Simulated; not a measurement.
Space group Fd-3m:1 (No. 227). a = 7.630 Å, b = 7.630 Å, c = 7.630 Å, α = 90.00°, β = 90.00°, γ = 90.00°
| atom | site | symmetry | x | y | z |
| --- | --- | --- | --- | --- | --- |
| Zr | 8a | -43m | 0.5000 | 0.0000 | 0.5000 |
| W | 16d | .-3m | 0.1250 | 0.6250 | 0.1250 |

Equation of state of this ZrW$_{2}$ structure (not necessarily the ground state), with shape and atoms relaxed at each volume where symmetry leaves them free. It has no gap at any of these volumes. Theory: DFT r2SCAN, scalar-relativistic, plane waves, PAW.

Settings: cutoff 500 eV, Γ-centred mesh 8×8×8 on the computed 6-atom cell, Gaussian smearing of 0.10 eV; no spin polarisation.

```csv
V (Å³/atom),E − E(largest V) (meV/atom),P (GPa)
17.400,8.41,15.35
17.955,-30.13,7.11
18.510,-42.14,-0.02
19.066,-31.13,-6.23
19.621,0.00,-11.62
```

Problem. Fit a third-order Birch–Murnaghan equation to E(V).

Solution. V0 = 18.51 Å³/atom, B0 = 221 GPa, B0' = 3.6.

Spin-orbit coupling is left out, which matters for the bands of heavy elements.

Cost: 5 runs of about 2.7 core-minutes in all, on Arm Neoverse V2 (shared hosts).